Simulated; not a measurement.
TiRu:

```
Ru Ti
1.0
     3.06700    0.00000    0.00000
     0.00000    3.06700    0.00000
     0.00000    0.00000    3.06700
Ru Ti
1 1
Direct
  0.00000 0.00000 0.00000
  0.50000 0.50000 0.50000
```

```yaml
Program: an electronic-structure code
Task: relaxation of cell and atoms
Functional: LDA
Potentials_or_basis: built-in PAW
Cutoff: "420 eV (not typed: the program's choice for these potentials)"
k_mesh: 9 × 9 × 9
Occupations: fermi-dirac, width 0.05 eV
Spin: no spin polarisation
```

At the start: volume 14.42 Å³/atom.

Task: Where does the relaxation end?

Result: It ends after 5 steps and the volume is 13.80 Å³/atom (-4.3 %); space group Pm-3m (No. 221, to 0.05 Å).

Step by step:
| step | energy change (eV) | largest force (eV/Å) | volume (Å³) |
| --- | --- | --- | --- |
| 1 | 0.0000 | 0.0000 | 28.85 |
| 2 | -0.0068 | 0.0000 | 26.54 |
| 3 | -0.0408 | 0.0000 | 27.68 |
| 4 | -0.0409 | 0.0000 | 27.61 |
| 5 | -0.0407 | 0.0000 | 27.61 |

Final structure:
```xyz
2
Lattice="3.0222 0.0000 0.0000 0.0000 3.0222 0.0000 0.0000 0.0000 3.0222" Properties=species:S:1:pos:R:3 pbc="T T T"
Ru    0.0000    0.0000    0.0000
Ti    1.5111    1.5111    1.5111
```

Caveat: the plane-wave basis is chosen anew once the cell has moved, so the energies of steps on either side of that aren't comparable; the PAW data sets come from PBE, with cores solved anew for the run's functional, which leaves a small shift of forces and pressure.

Run time: the LDA cell relaxation behind this (2 atoms in its input) needed 11 s on 2 threads of Intel Xeon at 2.5 GHz (Skylake/Cascade Lake), with a peak memory of 0.34 GiB. Command: `dft run input.yaml --threads 2 --pin off --max-ram 5632MiB --backend cpu --events-out ev --progress --plain --runs-dir out`. The host was shared with other jobs. The program was a development build.
